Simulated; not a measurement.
HfS2: the effect of target pressure

Crystal: HfS2.

```
Hf S
1.0
     3.63966    0.00000    0.00000
    -1.81983    3.15204    0.00000
     0.00000    0.00000    6.05556
Hf S
1 2
Direct
  0.00000 0.00000 0.00000
  0.33333 0.66667 0.23605
  0.66667 0.33333 0.76395
```

The cell is a database's computed one.

Alike in all runs:

- Program: an electronic-structure code
- Task: relaxation of cell and atoms
- Functional: PBEsol
- Potentials or basis: all-electron LAPW, scalar-relativistic
- Basis error allowed: 0.002 eV/atom
- k mesh: 8 × 8 × 5
- Occupations: fermi-dirac, width 0.05 eV
- Spin: no spin polarisation

Each run relaxes the cell or the atoms first.

Problem. One run gave: relaxed volume 16.67 Å³/atom. Which target pressure did it use?
A. 30 GPa
B. 20 GPa
C. 10 GPa
D. 0 GPa
E. 5 GPa

Solution. B.

| target pressure | relaxed volume (Å³/atom) |
| --- | --- |
| 0 GPa | 22.19 |
| 5 GPa | 19.50 |
| 10 GPa | 18.28 |
| 20 GPa | 16.67 |
| 30 GPa | 15.52 |

Caveats: this functional lacks dispersion, which binds the layers, so the pressure and a relaxed spacing across them are unreliable; the volume moved by over 15 % (some runs).

Timing: 5 timed runs behind this (PBEsol cell relaxation; inputs of 3 atoms) took 74 s to 2.3 min of wall time each (median 1.7 min), on 2 threads of Intel Xeon at 2.5 GHz (Skylake/Cascade Lake). The hosts were shared, so the times are rough. The program was a development build.
